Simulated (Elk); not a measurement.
Turning relativity up and down in BaHg

```xyz
2
Lattice="4.1788 0.0000 0.0000 0.0000 4.1788 0.0000 0.0000 0.0000 4.1788" Properties=species:S:1:pos:R:3 pbc="T T T"
Ba    0.0000    0.0000    0.0000
Hg    2.0894    2.0894    2.0894
```

The cell is Materials Project entry mp-2197, used as a structure alone.

Level of theory: DFT with PBE, scalar-relativistic, in Elk 11.2.3 (with local patches); a Γ-centred 8×8×8 k mesh, Fermi–Dirac smearing of 0.054 eV, R·Kmax = 7.5, lmax = 8, sphere radii Ba 3.08, Hg 3.08 bohr, no spin polarisation. all-electron APW+lo with Dirac cores.

Spin–orbit coupling is left out of the bands (the Dirac cores keep it), which matters for the heavy atoms. Elk's basis wasn't converged run by run.

The speed of light is multiplied by the factor in the first column at a fixed cell: 100 is the non-relativistic limit, and factors under 1 make relativity stronger than in nature. Core levels are depths below the Fermi level (valence top where gapped); d and s states are counted within 12 eV under the Fermi level.

```json
{"c/c0": "1", "N(EF), interpolated DOS (states/eV/atom)": "0.79", "Hg 5s (eV)": "115.3", "Hg 4p splitting (eV)": "104.21", "centre of filled d (eV)": "-7.00", "filled s in the sphere (e)": "1.25", "sphere electrons − Z, Hg": "-0.535"}
{"c/c0": "1.15", "N(EF), interpolated DOS (states/eV/atom)": "0.79", "Hg 5s (eV)": "107.7", "Hg 4p splitting (eV)": "73.29", "centre of filled d (eV)": "-7.46", "filled s in the sphere (e)": "1.16", "sphere electrons − Z, Hg": "-0.599"}
{"c/c0": "3", "N(EF), interpolated DOS (states/eV/atom)": "0.83", "Hg 5s (eV)": "92.0", "Hg 4p splitting (eV)": "9.08", "centre of filled d (eV)": "-8.69", "filled s in the sphere (e)": "0.96", "sphere electrons − Z, Hg": "-0.756"}
{"c/c0": "5", "N(EF), interpolated DOS (states/eV/atom)": "0.84", "Hg 5s (eV)": "90.6", "Hg 4p splitting (eV)": "3.21", "centre of filled d (eV)": "-8.80", "filled s in the sphere (e)": "0.94", "sphere electrons − Z, Hg": "-0.772"}
{"c/c0": "100", "N(EF), interpolated DOS (states/eV/atom)": "0.85", "Hg 5s (eV)": "89.8", "Hg 4p splitting (eV)": "0.01", "centre of filled d (eV)": "-8.89", "filled s in the sphere (e)": "?", "sphere electrons − Z, Hg": "-0.780"}
```

Q: Fill in "filled s in the sphere (e)" for the row "100".

A: 0.92.

Q: How does the Hg 4p splitting scale with c?

A: From c/c0 = 1 to 5 it falls from 104.21 to 3.21 eV, a power of c^-2.16. First-order theory gives c^−2; the excess comes from higher orders in (Z/c)², which pull the p1/2 state in.

Run times: 5 timed runs behind this (inputs of 2 atoms) took 28 to 29 s of wall time each (median 28 s), on one thread of Arm Neoverse V2. Launch command: `OMP_NUM_THREADS=1 elk`. The hosts were shared with other jobs, which can slow a run.
